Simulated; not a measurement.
Crystal: V.

```xyz
2
Lattice="2.6043 0.0000 0.0000 -1.3021 2.2554 0.0000 0.0000 0.0000 4.7233" Properties=species:S:1:pos:R:3 pbc="T T T"
V     0.0000    1.5036    1.1808
V     1.3021    0.7518    3.5425
```

This isn't the form of V at room conditions, which is bcc.

Base run:

```yaml
Program: an electronic-structure code
Functional: PBE
Potentials_or_basis: built-in PAW
Cutoff: "420 eV (not typed: the program's choice for these potentials)"
k_mesh: 10 × 10 × 5
Occupations: fermi-dirac, width 0.05 eV
Spin: collinear spin, ferromagnetic start
Starting_moments: "[0.5, 0.5] μB"
Fixed_moment: 1 μB
```

Its results: pressure 0.6 GPa; site moments V +0.40 μB.

Task: The run is repeated on the same cell with these changes: fixed moment from 1 μB to 8 μB; moments at the start from [0.5, 0.5] to [4.0, 4.0]. What comes out?

Result: Pressure 63.4 GPa; site moments V +3.09 μB.

Caveats: the total moment is fixed, so each spin has its own Fermi level; the thresholds are loose for stress; the pressure on the cell as given is tens of GPa (some runs).

Time and hardware: of two timed runs behind this (PBE single point; inputs of 2 atoms), the shorter took 2 s of wall time and the longer 2.1 s, on 2 threads of Arm Neoverse V2. The hosts were shared, and the program was a development build.
